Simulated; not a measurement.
A series in volume per atom on ZrIr

All results are calculated. Periodic Kohn-Sham DFT of a crystal at fixed atoms; pressure and stress are positive in compression; the energy is the free energy less that of spherical unpolarised free atoms; site moments are those in the method's own spheres, positive along +z.

Cell of the first row (space group Pm-3m, No. 221):
```
ZrIr
1.0
      3.2732     0.0000     0.0000
      0.0000     3.2732     0.0000
      0.0000     0.0000     3.2732
Zr Ir
1 1
Direct
  0.50000 0.50000 0.50000
  0.00000 0.00000 0.00000
```

Settings of every row: method all-electron LAPW; functional PBE; relativity scalar; k mesh 12x12x12; filling fermi-dirac; smearing width 0.03 eV; basis error target 0.5 meV/atom; nucleus gaussian.

Atom start moment: 0 on all atoms.

Limits: no spin-orbit coupling on heavy atoms.

| row | volume per atom (Å³) | energy less free atoms (eV/atom) | pressure (GPa) |
| --- | --- | --- | --- |
| 1 | 17.534 | -9.0435 | 5.752 |
| 2 | 17.899 | ? | ? |
| 3 | 18.264 | -9.0508 | -2.279 |
| 4 | 18.629 | -9.0416 | -5.696 |
| 5 | 18.995 | -9.0251 | -8.762 |

Question: what energy less free atoms and pressure should row 2 give?

Worked fit of energy less free atoms. Take u = (V_r/V)^(2/3) − 1 with V_r = 18.447 Å³ an atom, which is twice the finite (Eulerian) strain; such expansions in the strain, on which the Birch-Murnaghan equation of state is built, carry the rest volume and the bulk modulus. The shown rows have u = 0.03442, 0.00667, -0.00652, -0.01933. Least squares give energy less free atoms = −9.04717 − 0.6935 × u + 23.238 × u² eV/atom; a straight line predicts inner rows, each left out in turn, worse (root mean square 0.01 against 0.00012 eV/atom). The rows lie off it by 0.0000, 0.0000, 0.0001, 0.0000. Its lowest point lies at u = 0.0149, or V = 18.04 Å³ an atom, and the curvature there gives the bulk modulus at fixed shape and fractions, B = (4/9)(1 + u)² E″(u)/V = 189 GPa. The withheld row has u = 0.02031, so the fit gives −9.04717 − 0.6935 × (0.02031) + 23.238 × (0.02031)² = -9.0517 eV/atom.

The calculation gave -9.0517 eV/atom. The fit meets it to the printed digit.

Worked fit of pressure. Take u = (V_r/V)^(2/3) − 1 with V_r = 18.447 Å³ an atom, which is twice the finite (Eulerian) strain; such expansions in the strain, on which the Birch-Murnaghan equation of state is built, carry the rest volume and the bulk modulus. The shown rows have u = 0.03442, 0.00667, -0.00652, -0.01933. Least squares give pressure = −4.0392 + 258.778 × u + 746.34 × u² GPa; a straight line predicts inner rows, each left out in turn, worse (root mean square 0.33 against 0.0026 GPa). The rows lie off it by 0.000, 0.001, -0.001, 0.001. The pressure vanishes at u = 0.0150, or V = 18.04 Å³ an atom, and there the bulk modulus at fixed shape and fractions is B = −V dP/dV = (2/3)(1 + u) dP/du = 190 GPa. The withheld row has u = 0.02031, so the fit gives −4.0392 + 258.778 × (0.02031) + 746.34 × (0.02031)² = 1.524 GPa.

The calculation gave 1.523 GPa. The fit lies 0.001 GPa (0.0069 % of the column's range) above it, one unit of the last digit.

Run times: 5 timed runs behind this (inputs of 2 atoms) took 65 to 83 s of wall time each (median 72 s), on one thread (processor not recorded). The program was a development build.
